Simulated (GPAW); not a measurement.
A run of GPAW 26.7.0:

The input run.py:

```python
from ase import Atoms
from ase.filters import FrechetCellFilter
from ase.io import write
from ase.optimize import BFGS
from ase.units import GPa
from gpaw import GPAW, PW, setup_paths

setup_paths.insert(0, '.')

atoms = Atoms(['Pd', 'Cu'],
              cell=[[2.988, 0.0, 0.0],
                    [0.0, 2.988, 0.0],
                    [0.0, 0.0, 2.988]],
              scaled_positions=[[0.5, 0.5, 0.5],
                                [0.0, 0.0, 0.0]],
              pbc=True)

calc = GPAW(mode=PW(600),
            xc='PBEsol',
            kpts={'size': (9, 9, 9), 'gamma': True},
            occupations={'name': 'fermi-dirac', 'width': 0.05},
            nbands=26,
            convergence={'density': 1e-05, 'forces': 0.0001},
            maxiter=150,
            txt='gpaw.txt')
atoms.calc = calc
opt = BFGS(FrechetCellFilter(atoms, scalar_pressure=5 * GPa), trajectory='relax.traj', logfile='-')
done = opt.run(fmax=0.02, steps=60)
calc.write('gs.gpw')
write('result.traj', atoms)
print('Converged:', done)
print('Cell:', atoms.cell.cellpar().round(4))
print('Volume:', round(atoms.get_volume(), 4))
print(atoms.get_scaled_positions().round(5))
```

Potentials or basis: PAW data sets generated in the run's folder for this functional, pw.

Command:

```sh
$ gpaw-setup -f PBEsol Cu Pd
$ OMP_NUM_THREADS=1 python run.py
```

Hardware: 1 thread of Arm Neoverse V2, on a shared host.

Task: Estimate the wall time of this run.

Result: It took 61 s on 1 thread of Arm Neoverse V2 (shared host), peak memory 0.19 GiB. Counts: scf iterations 42, plane waves 905, bands 26, k points 35, ion steps 4.
